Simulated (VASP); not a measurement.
Runs of VASP 6.6.1 on HoN. Symmetry: Fm-3m, No. 225, cubic system. Conventional cell: a = 4.870 Å, b = 4.870 Å, c = 4.870 Å, α = 90.00°, β = 90.00°, γ = 90.00°. Ho (site symmetry m-3m) is surrounded by 6 N at 2.44 Å. N (site symmetry m-3m) is surrounded by 6 Ho at 2.44 Å. 

| task | level | potentials or basis | spin | k mesh | smearing | grid for exact exchange (PRECFOCK) | mesh quality | gap on the mesh (eV) | pressure (GPa) | moment (μB) |
| --- | --- | --- | --- | --- | --- | --- | --- | --- | --- | --- |
| single point | PBE | VASP PAW PBE potentials, release 64 (Ho, N) | collinear, ferromagnetic start | 9 × 9 × 9 | gaussian 0.1 eV | - | not flagged | none | 1.7 | 4.00 |
| single point | LDA | VASP PAW PBE potentials, release 64 (Ho, N) | collinear, ferromagnetic start | 9 × 9 × 9 | gaussian 0.1 eV | - | not flagged | none | -10.0 | 4.00 |
| band structure | HSE03 | VASP PAW PBE potentials, release 64 (Ho_3, N), 4f in core | collinear, zero start | 5 × 5 × 5 | gaussian 0.05 eV | Fast | coarse | 0.92 | -2.9 | 0.00 |
| single point | RPBE | VASP PAW PBE potentials, release 64 (Ho_3, N), 4f in core | collinear, random start | 9 × 9 × 9 | gaussian 0.1 eV | - | not flagged | (a) | (b) | 0.00 |

Alike in all rows: cell as given; cutoff (eV) 520.

Estimate the missing entries.

(a) 0.20; (b) 4.2.

Caveats: some runs use coarse meshes; the magnetic or orbital state may not be the lowest; spin-orbit coupling is left out, which moves the levels of the heavy elements; the PAW data sets were made with another functional, which shifts forces and pressure a little (some runs); without U or exact exchange the f levels are misplaced, which can close gaps and shift moments and volumes (some runs); the 4f electrons are frozen in the core as for a trivalent ion, so they carry no moment and show no levels (some runs); ASE's xc='lda' writes no GGA tag, so the PBE potentials set the functional and the run is PBE (some runs); the mesh misses the band edges, which the band path finds closer together (some runs).

A k mesh can miss the band edges, and the runs leave out spin-orbit coupling on Ho.

A gap of «none» marks a metal or a gap under the smearing width.

The runs don't all hold the same shells in valence.

Wall time of the runs with 2 atoms in the input: RPBE single point, 33 s; LDA single point (2 runs), 90 s to 1.9 min each; HSE03 band structure, 55 min. They ran on one MPI rank of Intel Xeon Platinum 8559C (Emerald Rapids). Launch command of the longest: `mpirun -np 1 vasp_std > vasp.out`. Each time covers all that its run computed. The hosts were shared, so the times are rough.
